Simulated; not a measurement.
# Deforming LaHg

```
CELL_PARAMETERS angstrom
3.83700 0.00000 0.00000
0.00000 3.83700 0.00000
0.00000 0.00000 3.83700
ATOMIC_POSITIONS crystal
La 0.50000 0.50000 0.50000
Hg 0.00000 0.00000 0.00000
```

Atoms are numbered in the order listed.

The cell is COD entry 1523850, as deposited and not checked against the literature; nothing was relaxed.

Spin–orbit coupling is left out, though it moves levels of the heavy atoms by tenths of an eV or more.

Theory: DFT, PBE, all-electron LAPW, scalar-relativistic.

Sampling and basis: a Γ-centred 11×11×11 k mesh, Fermi–Dirac smearing of 0.08 eV, basis error target 1 meV/atom, no spin polarisation.

The unchanged cell is at 3.53 GPa, so energy changes include a term −P ΔV where the volume moves.

In a metal, stresses and small energies carry noise from the k mesh.

x, y and z are the Cartesian axes of the cell as listed; fractional coordinates follow a strain, and an engineering shear is twice the off-diagonal strain component.

With x and y strained by -1.5 %, z held: energy change +24 meV/atom; stress change (xx, yy, zz, yz, xz, xy) 2.15, 2.15, 1.93, 0.00, 0.00, 0.00 GPa, compression positive.

Question: With this change (equal xy, yz and zx engineering shear strains of +1.5 %), what becomes of the energy and stress?

Answer: Energy change +2 meV/atom; stress change (xx, yy, zz, yz, xz, xy) 0.03, 0.03, 0.03, -0.40, -0.40, -0.40 GPa, compression positive.

Question: With this change (atom 1 (La) moved by (0.0000, 0.0000, 0.0500) Å), what becomes of the energy and stress and forces?

Answer: Energy change +1 meV/atom; stress change (xx, yy, zz, yz, xz, xy) 0.04, 0.04, 0.03, 0.00, 0.00, 0.00 GPa, compression positive; change of the force on La1 (0.000, 0.000, -0.110) eV/Å.

Question: What force constant does this one finite step give for La1 along its displacement (all its periodic images move with it)?

Answer: k = −ΔF·u/|u|² = 2.20 eV/Å², so the force pulls the atom back.

Cost: 4 timed runs behind this (inputs of 2 atoms) took 15 s to 1.8 min of wall time each, on one thread of Arm Neoverse V1 or Intel Xeon 6975P-C (Granite Rapids). Launch command: `dft run input.yaml --threads 1 --pin off --max-ram 2048MiB --backend cpu --events-out ev --progress --plain --runs-dir out`. The hosts were shared, so the times are rough. The program was a development build.
